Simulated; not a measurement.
BAs: moving As off its site

BAs, F-43m, a = 4.784 Å. The program: r2SCAN, PAW, 500 eV, Γ-centred 6×6×6 mesh on 8 atoms, Gaussian smearing 0.05 eV; no spin polarisation.

```xyz
8
Lattice="4.7838 0.0000 0.0000 0.0000 -4.7838 0.0000 0.0000 0.0000 -4.7838" Properties=species:S:1:pos:R:3 pbc="T T T"
B     0.0000    0.0000    0.0000
B     2.3919   -2.3919    0.0000
B     2.3919    0.0000   -2.3919
B     0.0000   -2.3919   -2.3919
As    3.5879   -3.5879   -3.5879
As    1.1960   -1.1960   -3.5879
As    1.1960   -3.5879   -1.1960
As    3.5879   -1.1960   -1.1960
```

Atom 5 (As) moves by x along the unit vector (0.000, 1.000, 0.000), with its periodic images; all else is held. y is the free energy of the cell over the start, F the force along the path summed over the moved atoms. Symmetry makes y even in x.

```tsv
x (Å)	y (meV)	F (eV/Å)
-0.100	?	?
-0.060	36.5	1.22
-0.020	4.1	0.41
0.000	0.0	0.00
0.040	16.2	-0.81
0.070	49.7	-1.42
0.080	64.8	-1.62
0.090	82.0	-1.82
```

Task: Fit y = c2 x² + c4 x⁴ to the energies of the other rows, give the force constant, and predict energy and force of the missing row.

Result: Least squares on the rows shown. y = 10150 x² − 3782 x⁴. The force constant is 2 c2 = 20.3 eV/Å² (for all images moving together, not for a lone atom). The force −dy/dx at the missing row is 2.01 eV/Å (computed 2.02). At x = -0.100 the fit asked for gives 101.1 meV. The run gave 101.2 meV, so the fit is 0.1 meV too low, a small miss on the scale of the series.

The As atom sits in a stiff, almost perfectly harmonic well: the quadratic term carries nearly all of the energy, and the force grows almost in proportion to the displacement. The stiffness is that of a short, strongly covalent sp³ network, in which B and As differ little in electronegativity. A shift along a cube axis shortens two of the four B–As bonds and lengthens the other two equally, so the odd anharmonic parts of bond stretching cancel and only a weak even correction is left. Its negative sign suggests slight softening, but the contribution is so close to the rounding of the energies that the value −3782 is much less certain than the force constant of 20.3 eV/Å². The near-harmonic curve should not be read as evidence of weak phonon–phonon scattering, and so of the high thermal conductivity known for BAs, because the cubic coupling allowed at a tetrahedral site vanishes along this direction.

Run times: 8 of the runs behind this (r2SCAN single point; inputs of 8 atoms) needed 20 s to 1.7 min of wall time each (median 65 s), on one thread of Intel Xeon at 2.5 GHz (Skylake/Cascade Lake). Launch command: `dft run input.yaml --threads 1 --pin off --max-ram 2560MiB --backend cpu --events-out ev --progress --plain --runs-dir out`. The hosts were shared, so the times are rough. The program was a development build.
